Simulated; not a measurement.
SiO2: Sb on a Si site

Level of theory: PBE, collinear spin where a state has unpaired electrons to hold, scalar-relativistic; plane waves to 420 eV (PAW set soft_2), k-mesh 2×2×2 shifted by half a step.

The relaxed host crystal (Kohn–Sham gap 5.74 eV over the whole zone):

```
CELL_PARAMETERS angstrom
-2.51315 2.51315 3.68586
2.51315 -2.51315 3.68586
2.51315 2.51315 -3.68586
ATOMIC_POSITIONS crystal
Si 0.00000 0.00000 0.00000
Si 0.75000 0.25000 0.50000
O 0.37500 0.21748 0.34248
O 0.96748 0.62500 0.84248
O 0.78252 0.12500 0.15752
O 0.87500 0.03252 0.65752
```

Supercell of 24 atoms, rows of the matrix [[-1,1,0],[-1,-1,-2],[-1,-1,0]] times the cell vectors; Sb on a Si site at (0.000, 0.000, 0.000) in fractions of the cell above. Atoms are relaxed at the host's cell; charged cells sit in a uniform background. The cell loses 1 of its 8 Si, so this is a heavily doped crystal.

Problem. How does the lattice relax around the defect, and where do the electrons go?

Solution. Distances from the Sb atom (Å), by shell of the perfect crystal:

```csv
shell,perfect crystal,charge +1,charge 0
4 O,1.63,1.89,2.00
4 Si,3.12,3.23,3.22
```

```json
{"charge": "+1", "moment of the cell (μB)": "0.00", "moment on Sb (μB)": "0.00", "gap of the cell on the mesh (eV)": "3.32", "carriers": "none in the bands"}
{"charge": "0", "moment of the cell (μB)": "1.00", "moment on Sb (μB)": "0.11", "gap of the cell on the mesh (eV)": "0.54", "carriers": "none in the bands"}
```

On this mesh the host's own supercell has a gap of 6.68 eV.

Formation energy of the neutral defect: 6.65 eV, taking atoms from and to the elements' standard states (no corrections for gases), so it belongs to those chemical potentials alone.

Relaxed cell at charge +1:

```
SiO2 Sb_Si charge 1
1.0
     5.0263   -5.0263    0.0000
    -5.0263   -5.0263    0.0000
     0.0000    0.0000   -7.3717
Sb Si O
1 7 16
Direct
  0.5000 0.5000 0.0000
  0.0000 0.5000 0.5194
  0.0000 0.0000 0.0000
  0.5000 0.0000 0.4806
  0.7651 0.2510 0.2622
  0.2510 0.2349 0.7378
  0.2349 0.7490 0.2622
  0.7490 0.7651 0.7378
  0.9290 0.3211 0.3988
  0.4452 0.2873 0.8566
  0.4267 0.8220 0.3592
  0.9118 0.8357 0.8737
  0.8357 0.0882 0.1263
  0.3211 0.0710 0.6012
  0.2873 0.5548 0.1434
  0.8220 0.5733 0.6408
  0.7127 0.4452 0.1434
  0.1780 0.4267 0.6408
  0.1643 0.9118 0.1263
  0.6789 0.9290 0.6012
  0.5733 0.1780 0.3592
  0.0882 0.1643 0.8737
  0.0710 0.6789 0.3988
  0.5548 0.7127 0.8566
```

Caveats: semilocal functionals make gaps too small, which shifts levels too; small supercell, so energies and levels can be off by tenths of an eV; the atoms kept the symmetry of the start, so a distorted state could lie lower.

Run times: 6 of the runs behind this took 1.4 to 30 s of wall time each (median 7.5 s), on 8 threads of Arm Neoverse V2. Among them: PBE single point (24 atoms), 1.4 s; PBE cell relaxation (6 atoms), 7 s; PBE relaxation (2 runs, 24 atoms), 7.9 to 15 s each; PBE phonon run, 30 s. Launch command: `dft run input.yaml --threads 8 --pin off --max-ram 16384MiB --backend cpu --events-out ev --progress --plain --runs-dir out`. This isn't a like-for-like benchmark. The machines were shared, and the program was a development build.
